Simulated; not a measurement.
CdIn2O4 and ZnIn2O4 in the spinel type

Level of theory: DFT PBE, scalar-relativistic, plane waves, PAW. All cells share a 420 eV cutoff and Γ-centred k meshes spaced about 0.3 Å⁻¹ or finer (0.25 for metals, 2π included). No spin polarisation.

Formation energies are uncorrected and refer to the elements' standard structures at the same level (O₂ as a molecule).

CdIn2O4 in the spinel type (Fd-3m (No. 227); COD) has a = 9.316 Å, 14.44 Å³/atom, shortest distance 2.21 Å (In–O), formation energy -1.434 eV/atom, a gap of 0.92 eV on its mesh:

```yaml
crystal:
  lattice:
    - [0.00000, 4.65800, 4.65800]
    - [4.65800, 0.00000, 4.65800]
    - [4.65800, 4.65800, 0.00000]
  atoms:
    - { symbol: Cd, position: [0.75000, 0.75000, 0.75000] }
    - { symbol: Cd, position: [0.50000, 0.50000, 0.50000] }
    - { symbol: In, position: [0.62500, 0.12500, 0.12500] }
    - { symbol: In, position: [0.12500, 0.12500, 0.12500] }
    - { symbol: In, position: [0.12500, 0.62500, 0.12500] }
    - { symbol: In, position: [0.12500, 0.12500, 0.62500] }
    - { symbol: O, position: [0.36197, 0.36197, 0.36197] }
    - { symbol: O, position: [0.33590, 0.88803, 0.88803] }
    - { symbol: O, position: [0.88803, 0.88803, 0.33590] }
    - { symbol: O, position: [0.88803, 0.33590, 0.88803] }
    - { symbol: O, position: [0.36197, 0.36197, 0.91410] }
    - { symbol: O, position: [0.36197, 0.91410, 0.36197] }
    - { symbol: O, position: [0.88803, 0.88803, 0.88803] }
    - { symbol: O, position: [0.91410, 0.36197, 0.36197] }
```

Task: The element Zn takes the place of Cd, and the cell is relaxed in the same type. What changes?

Result: ZnIn2O4 (Materials Project) has a = 9.043 Å, 13.21 Å³/atom, shortest distance 2.05 Å (Zn–O), formation energy -1.488 eV/atom, a gap of 1.19 eV on its mesh. The volume per atom changes by -8.5 % and the formation energy by -0.054 eV/atom (from unrounded values). The gap widens by 0.27 eV. The covalent radius goes from 1.44 Å (Cd) to 1.22 Å (Zn), a change of -0.22 Å, and the nearest contact of that site goes from 2.23 Å (Cd–O) to 2.05 Å (Zn–O); the electronegativity goes from 1.69 to 1.65.

```cif
data_structure
_symmetry_space_group_name_H-M 'Fd-3m:1'
_symmetry_Int_Tables_number 227
_cell_length_a 9.0433
_cell_length_b 9.0433
_cell_length_c 9.0433
_cell_angle_alpha 90.000
_cell_angle_beta 90.000
_cell_angle_gamma 90.000
_cell_volume 739.56
loop_
_atom_site_label
_atom_site_type_symbol
_atom_site_symmetry_multiplicity
_atom_site_Wyckoff_symbol
_atom_site_fract_x
_atom_site_fract_y
_atom_site_fract_z
_atom_site_occupancy
Zn1 Zn 8 a 0.50000 0.00000 0.50000 1
In1 In 16 d 0.12500 0.62500 0.12500 1
O1 O 32 e 0.86890 0.13110 0.13110 1
```

Kohn–Sham gaps at this level usually fall short of measured ones. A negative formation energy doesn't yet make a cell stable against other compositions.
